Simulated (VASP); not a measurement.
Set up this calculation in VASP 6.6.1, as the native input.

```
Task                   : single point
Functional             : PBEsol
Potentials or basis    : VASP PAW PBE potentials, release 64 (Pt, Cu)
Cutoff                 : 900 eV
k mesh                 : 17 × 17 × 17
Occupations            : fermi-dirac, width 0.05 eV
Spin                   : no spin polarisation
Further INCAR settings : ADDGRID = False; ALGO = Normal; EDIFF = 1e-08; NBANDS = 18
```

The structure of CuPt lies in POSCAR:

```
CuPt
1.0
    1.3622969706      0.7865225227      4.2444549900
   -1.3622969706      0.7865225227      4.2444549900
    0.0000000000     -1.5730450454      4.2444549900
Pt Cu
1 1
Direct
    0.5000000000      0.5000000000      0.5000000000
    0.0000000000      0.0000000000      0.0000000000
```

The cell comes from a database or a generator and needn't be the stable form of this composition.

The input as run:

INCAR

```
SYSTEM = CuPt
  PREC = Accurate
  ENCUT = 900
  EDIFF = 1E-8
  ISMEAR = -1
  SIGMA = 0.05
  LREAL = .False.
  LASPH = .True.
  NELM = 100
  ALGO = Normal
  ISIF = 2
  LWAVE = .False.
  LCHARG = .False.
  GGA = PS
  NBANDS = 18
  ADDGRID = .False.
```

KPOINTS

```
Automatic mesh
0
Gamma
  17 17 17
  0 0 0
```

Potentials or basis: VASP PAW PBE potentials, release 64 (Pt, Cu).

Command:

```bash
$ cat potpaw_PBE.64/Pt/POTCAR potpaw_PBE.64/Cu/POTCAR > POTCAR
$ mpirun -np 1 vasp_std > vasp.out
```

It gave:

- Pressure: -3.9 GPa
- Band gap on the k mesh: none (metal or under the smearing width)

Caveat: the PAW data sets were made with another functional, which shifts forces and pressure a little.

Run time: 20 min on 1 thread of Intel(R) Xeon(R) 6975P-C (Granite Rapids) (shared host), peak memory 0.8 GiB.
